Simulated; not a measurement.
**TaF3: how the free axis answers a strain**

TaF3, Pm-3m, a = 4.076 Å. The structure is a COD entry; whether it is the stable form wasn't checked. The program: PBEsol, PAW, 420 eV, Γ-centred 14×14×14 mesh on 4 atoms, Gaussian smearing 0.10 eV; no spin polarisation. Series: biaxial strain in the a-b plane, c and atoms relaxed; x is the strain in per cent. y is the change of c in per cent of 4.076 Å.

| x (%) | y (%) |
| --- | --- |
| -6.0 | ? |
| -4.0 | 0.87 |
| -2.0 | 0.41 |
| 0.0 | 0.00 |
| 2.0 | -0.35 |
| 4.0 | -0.67 |
| 6.0 | -1.00 |

Q: Fit y = c1 x + c2 x² to the other rows, say what c1 measures, and predict the missing y.

A: Least squares on the rows shown. y = −0.1946 x + 0.005155 x². With no stress along c, c1 = −2C12/C11 = -0.195. With a term in x³ added, the coefficient of x becomes -0.1855, 5 % less, which shows how far this figure hangs on the form. At x = -6.0 the fit asked for gives 1.35 %. The run gave 1.43 %, so the fit is 0.08 % too low, 3.3 % of the span of the series, against an rms of 0.02 % on the fitted rows. The row lies outside the fitted range. With a term in x³ added, a fit to the same known rows predicts 1.44 %, so most of the miss is curvature that the known rows already hold.

Spin–orbit coupling is left out, which can shift energies with elements as heavy as these.

Wall-clock times with 4 atoms in the input, where recorded: PBEsol single point, 9.4 s on one thread of Arm Neoverse V1; PBEsol cell relaxation (6 runs), 86 s to 2.3 min each on one thread of Intel Xeon Platinum 8488C (Sapphire Rapids). Each time covers all that its run computed. The hosts were shared, so the times are rough. The program was a development build.
